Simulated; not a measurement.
FeGe2:

```
Ge Fe
1.0
    -2.95956    2.95956    2.45140
     2.95956   -2.95956    2.45140
     2.95956    2.95956   -2.45140
Ge Fe
4 2
Direct
  0.84511 0.34511 0.19021
  0.65489 0.84511 0.50000
  0.34511 0.15489 0.50000
  0.15489 0.65489 0.80979
  0.25000 0.25000 0.00000
  0.75000 0.75000 0.00000
```

The cell is a database's computed one.

Below is the output of the program for this cell. Logs are shortened: lines on timing, memory, paths and dates and some standing lists are left out, and cuts for length are marked.

```text
Warning: RAYON_NUM_THREADS=2 ignored (pool sized by the plan → 2); use --threads N
Engine: dft, x86_64-unknown-linux-gnu
Pseudopotentials: kind: paw
Pseudopotential: Ge, paw, valence charge 14, recommended cutoff 420 eV (normal), Ge.paw
Pseudopotential: Fe, paw, valence charge 16, recommended cutoff 420 eV (normal), Fe.paw
Functional definition: RPBE
  parameter kappa = 0.804
  parameter beta = 0.06672455060314922
  exchange = rpbe_x(kappa = kappa, mu = beta*pi^2/3)
  correlation = pbe_c(beta = beta)
Crystal: 6 atoms, lattice volume = 85.887 Å³
Basis set: ecut = 420 eV, 1657 PW (Γ), exchange–correlation on 72×72×72 points (8 copies of the dense FFT grid, shifted against one another)
Bands: 57, of which v1, the nominal top of the filled ones, is band 44 counted from 1 (43 counted from 0)
[... 138 lines left out ...]
  atom   5  Fe    -0.00000000    -0.00000000     0.00000000
  atom   6  Fe     0.00000000     0.00000000     0.00000000
  max |Σ_I F_I| component: 6.94e-18 eV/Å
--- Stress (GPa, compression-positive) ---
        0.001019       0.000000       0.000000
        0.000000       0.001019       0.000000
       -0.000000      -0.000000       0.022149
  P = ⅓ Tr σ = 0.0081 GPa (0.081 kbar)
--- Band table (eV; the first three rows and the last of 36) ---
  k-point 0 ↑: bands = ["-73.3492", "-73.3194", "-39.7214", "-39.4704", "-39.2248", "-39.2248", "-39.1978", "-39.1978", "-10.1411", "-10.1264", "-10.1217", "-10.1033", "-10.0959", "-10.0959", "-10.0928", "-10.0928", "-10.0610", "-10.0484", "-10.0481", "-10.0424", "-10.0424", "-10.0277", "-10.0247", "-10.0247", "-10.0186", "-9.9841", "-9.9829", "-9.9829", "1.4006", "7.2512", "8.1918", "8.1918", "10.4699", "10.4699", "10.6842", "10.7733", "11.3737", "11.9246", "12.2344", "12.2344", "12.4533", "12.6704", "13.0150", "13.2743", "13.3100", "13.3100", "14.5265", "14.5265", "14.9148", "14.9575", "18.6774", "19.7442", "19.7595", "19.7595", "21.2139", "22.6830", "25.5746"]
  k-point 1 ↑: bands = ["-73.3492", "-73.3194", "-39.7214", "-39.4704", "-39.2250", "-39.2248", "-39.1978", "-39.1977", "-10.1463", "-10.1368", "-10.1327", "-10.0990", "-10.0957", "-10.0914", "-10.0884", "-10.0848", "-10.0554", "-10.0539", "-10.0505", "-10.0403", "-10.0321", "-10.0290", "-10.0284", "-10.0233", "-10.0174", "-9.9956", "-9.9817", "-9.9737", "1.7284", "6.3584", "7.6020", "8.3056", "9.9065", "10.5310", "10.8934", "11.3028", "11.3882", "11.5414", "11.8673", "12.0761", "12.4923", "13.0595", "13.0669", "13.2801", "13.3020", "14.4202", "14.5651", "15.5590", "15.7004", "15.7909", "17.6757", "18.3497", "19.0565", "21.7174", "22.2520", "22.2672", "24.4793"]
  k-point 2 ↑: bands = ["-73.3492", "-73.3194", "-39.7215", "-39.4704", "-39.2254", "-39.2248", "-39.1978", "-39.1975", "-10.1564", "-10.1515", "-10.1340", "-10.0982", "-10.0912", "-10.0845", "-10.0826", "-10.0755", "-10.0651", "-10.0597", "-10.0533", "-10.0411", "-10.0351", "-10.0222", "-10.0198", "-10.0190", "-10.0115", "-10.0014", "-9.9783", "-9.9739", "2.6511", "4.5171", "7.1771", "8.5331", "10.4274", "10.5143", "10.6055", "10.6321", "11.0324", "11.5207", "12.2277", "12.4563", "12.4828", "12.6650", "13.0625", "13.2338", "13.3051", "15.3931", "15.4573", "15.4588", "16.9125", "17.8132", "18.4714", "19.2373", "19.8987", "20.3788", "20.4268", "20.8473", "24.1737"]
  k-point 17 ↓: bands = ["-71.5327", "-71.5013", "-37.6749", "-37.5791", "-37.5791", "-37.5496", "-37.5496", "-37.4005", "-10.1664", "-10.1639", "-10.1599", "-10.1259", "-10.0901", "-10.0857", "-10.0818", "-10.0797", "-10.0693", "-10.0624", "-10.0621", "-10.0384", "-10.0323", "-10.0316", "-10.0313", "-10.0303", "-10.0228", "-10.0165", "-9.9931", "-9.9923", "3.7929", "5.2081", "5.8249", "6.5619", "8.5838", "8.6020", "11.2835", "11.6831", "12.6210", "12.7232", "13.3919", "14.0348", "14.0628", "14.9180", "15.0426", "15.3191", "15.3494", "15.6514", "16.5225", "17.4454", "18.3921", "18.7662", "19.1234", "19.1885", "19.8773", "20.6710", "22.0482", "23.3348", "23.4110"]
--- Relaxed structure (4 steps of the walk, 4 accepted, 1 SCFs on fresh bases) ---
  F+E_penalty+E_count = -26173.53409003 eV   max|allowed force component| = 8.400e-4 eV/Å   (the final SCF, on the basis selected at the relaxed cell)
  cell:  # Å, volume = 89.1037 Å³
    - [-2.9919495212240323, 2.9919495212240323, 2.4884393828281737]
    - [2.9919495212240323, -2.9919495212240323, 2.4884393828281737]
    - [2.9919495212240323, 2.9919495212240323, -2.4884393828281737]
  atoms:
    - { symbol: Ge, position: [0.8437895955896682, 0.34378959558966826, 0.1875791911793365] }
    - { symbol: Ge, position: [0.6562104044103317, 0.8437895955896683, 0.5] }
    - { symbol: Ge, position: [0.34378959558966826, 0.1562104044103317, 0.5] }
    - { symbol: Ge, position: [0.1562104044103317, 0.6562104044103316, 0.8124208088206634] }
    - { symbol: Fe, position: [0.25, 0.25, -1.908017702543666e-22] }
    - { symbol: Fe, position: [0.75, 0.75, -1.9080177025438373e-22] }
```

Q: What input gives this log?

A: Relaxation of cell and atoms with RPBE, collinear spin, ferromagnetic start. The files as run (others can give the same):

input.yaml
```yaml
crystal:
  lattice:
    - [-2.9595565636, 2.9595565636, 2.45140301]
    - [2.9595565636, -2.9595565636, 2.45140301]
    - [2.9595565636, 2.9595565636, -2.45140301]
  atoms:
    - { symbol: Ge, position: [0.84510739, 0.34510739, 0.19021478] }
    - { symbol: Ge, position: [0.65489261, 0.84510739, 0.5] }
    - { symbol: Ge, position: [0.34510739, 0.15489261, 0.5] }
    - { symbol: Ge, position: [0.15489261, 0.65489261, 0.80978522] }
    - { symbol: Fe, position: [0.25, 0.25, 0.0], spin: 3.0 }
    - { symbol: Fe, position: [0.75, 0.75, 0.0], spin: 3.0 }
hamiltonian:
  xc: rpbe
  pseudopotentials: { kind: paw }
magnetization:
  spin_polarized: true
kpoints:
  mp_grid: { grid: [5, 5, 5] }
scf:
  occupations: { method: fermi_dirac, width: 0.05 }
output:
  forces: true
  stress: true
  eigenvalues: true
relax:
  f_tol: 0.01
  max_steps: 40
  cell: { stress_tol: 0.05 }
```

Potentials or basis: built-in PAW.
Launch:
```console
$ dft run input.yaml --threads 2 --pin off --max-ram 5632MiB --backend cpu --events-out ev --progress --plain --runs-dir out
```

Caveat: the plane-wave basis is chosen anew once the cell has moved, so the energies of steps on either side of that aren't comparable; the PAW data sets come from PBE, with cores solved anew for the run's functional, which leaves a small shift of forces and pressure.

The RPBE cell relaxation behind this (6 atoms in its input) took 61 s of wall time on 2 threads of Intel Xeon at 2.7 GHz, with a peak memory of 0.55 GiB. The host was shared with other jobs. The program was a development build.
